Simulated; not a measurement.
Crystal: SrCu2As2.

```
CELL_PARAMETERS angstrom
-2.09277 2.09277 5.41093
2.09277 -2.09277 5.41093
2.09277 2.09277 -5.41093
ATOMIC_POSITIONS crystal
Sr 0.00000 0.00000 0.00000
As 0.37027 0.37027 0.00000
As 0.62973 0.62973 0.00000
Cu 0.75000 0.25000 0.50000
Cu 0.25000 0.75000 0.50000
```

The cell is a database's computed one.

Base run:

| Item | Value |
| --- | --- |
| Program | unnamed code |
| Functional | revPBE |
| Potentials or basis | built-in PAW |
| Cutoff | 420 eV (not typed: the program's choice for these potentials) |
| k mesh | 9 × 9 × 9 |
| Occupations | fermi-dirac, width 0.05 eV |
| Spin | no spin polarisation |

Its results: band gap on the k mesh none (metal or under the smearing width); pressure 3.9 GPa; largest force 0.237 eV/Å.

**Question.** After a change of settings the same cell gave: band gap on the k mesh none (metal or under the smearing width); pressure 6.9 GPa; largest force 0.287 eV/Å. Which change was it?
A. functional from revPBE to PBE; occupations from fermi-dirac, width 0.05 eV to gaussian, width 0.012 eV
B. functional from revPBE to BLYP
C. functional from revPBE to r2SCAN; cutoff from 420 eV (not typed: the program's choice for these potentials) to 500 eV (not typed: the program's choice for these potentials)
D. functional from revPBE to RPBE

**Answer.** B.

Caveats: the PAW data sets come from PBE, with cores solved anew for the run's functional, which leaves a small shift of forces and pressure.

Wall-clock times with 5 atoms in the input: PBE single point, 5.8 s; RPBE band structure, 14 s; BLYP band structure, 14 s; revPBE band structure, 17 s; r2SCAN band structure, 25 s. They ran on 2 threads of Intel Xeon Platinum 8488C (Sapphire Rapids). This isn't a like-for-like benchmark. The hosts were shared, so the times are rough. The program was a development build.
